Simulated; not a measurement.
# S-33 NMR of the central transition in MgAl2S4

Cell: a Materials Project structure (computed, not necessarily an observed phase), atoms as given.

Space group Fd-3m:1 (No. 227); a = 10.1767 Å.

```
site  Wyckoff  site symmetry       x       y       z
  Mg       8a           -43m  0.7500  0.7500  0.2500
  Al      16d           .-3m  0.3750  0.1250  0.8750
   S      32e            .3m  0.6131  0.8869  0.1131
```

One atom of each set is listed; the run and its k-mesh use a cell of 14 atoms with edges of 7.20, 7.20, 7.20 Å.

Method: Kohn–Sham DFT, r2SCAN, plane waves and PAW, scalar-relativistic, 500 eV cutoff, Γ-centred 5×5×5 k-points, Fermi–Dirac smearing 0.02 eV.

S-33 has I = 3/2 and Q = -69.40 mb (Pyykkö 2018); at 7.05 T its Larmor frequency is ν₀ = 23.1 MHz. Only the quadrupole interaction is simulated: positions count from each site's isotropic chemical shift, and J coupling is left out, as are shift anisotropy and dipolar coupling, which fast spinning averages.

(1) Give C_Q, η, the quadrupolar product P_Q = |C_Q|(1 + η²/3)^½, the second-order isotropic shift and the breadth of the pattern (fast magic-angle spinning) for each S site.

Answers

(1) 

| site | first shell | C_Q (MHz) | η | P_Q (MHz) | δ_QIS (ppm) | breadth (kHz) |
| --- | --- | --- | --- | --- | --- | --- |
| S | 1 Mg at 2.41 Å, 3 Al at 2.43 Å | 2.79 | 0.00 | 2.79 | -366 | 18.1 |

δ_QIS = −(ν_Q²/30ν₀²)[I(I+1) − 3/4](1 + η²/3) × 10⁶ ppm with ν_Q = 3|C_Q|/[2I(2I−1)]; it falls as 1/B₀² in ppm, and the breadth as 1/B₀ in kHz.

The broadest static pattern spans 44 kHz. The table holds for spinning faster than that; slower spinning leaves sidebands.

An axis of threefold or higher order runs through S, so V_zz lies along it and η is zero.

Timing: the run behind this (14 atoms in its input) needed 16 s on one thread of Intel Xeon 6975P-C (Granite Rapids). The command was `dft run input.yaml --threads 1 --pin off --max-ram 2560MiB --backend cpu --events-out ev --progress --plain --runs-dir out`. The host was shared with other jobs. The program was a development build.
